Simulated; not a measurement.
## TlBr: changes ranked by their effect on the gap on the k mesh

```
CELL_PARAMETERS angstrom
0.00000 3.34204 3.34204
3.34204 0.00000 3.34204
3.34204 3.34204 0.00000
ATOMIC_POSITIONS crystal
Tl 0.00000 0.00000 0.00000
Br 0.50000 0.50000 0.50000
```

Atom numbers follow the list: Tl1, Br2.

The cell is the one relaxed in the Materials Project (mp-568560), not relaxed further here; entries there can be hypothetical.

Theory: DFT, r2SCAN, all-electron LAPW, scalar-relativistic.

Sampling and basis: a Γ-centred 6×6×6 k mesh, Fermi–Dirac smearing of 0.02 eV, basis error target 1 meV/atom, no spin polarisation.

Spin–orbit coupling is off unless a change turns it on.

Spin–orbit coupling changes the gaps of such heavy atoms strongly.

In this reference run the gap on the k mesh is 2.51 eV. Each change below is made alone, on the same k mesh, with fractional coordinates held unless an atom is moved; x, y and z are the Cartesian axes.

Question: One change shifts the gap on the k mesh by -0.56 eV. Which?
A. functional pbesol
B. volume scaled by 0.98
C. no relativity
D. volume scaled by 0.9405
E. functional lda
F. volume scaled by 1.06

Answer: E. The others give: volume scaled by 0.9405, -0.24 eV; volume scaled by 0.98, -0.07 eV; functional pbesol, -0.46 eV; no relativity, -1.84 eV; volume scaled by 1.06, +0.19 eV.

Run times: 7 timed runs behind this (inputs of 2 atoms) needed 7.4 to 20 s of wall time each (median 8.7 s), on one thread (processor not recorded). The program was a development build.
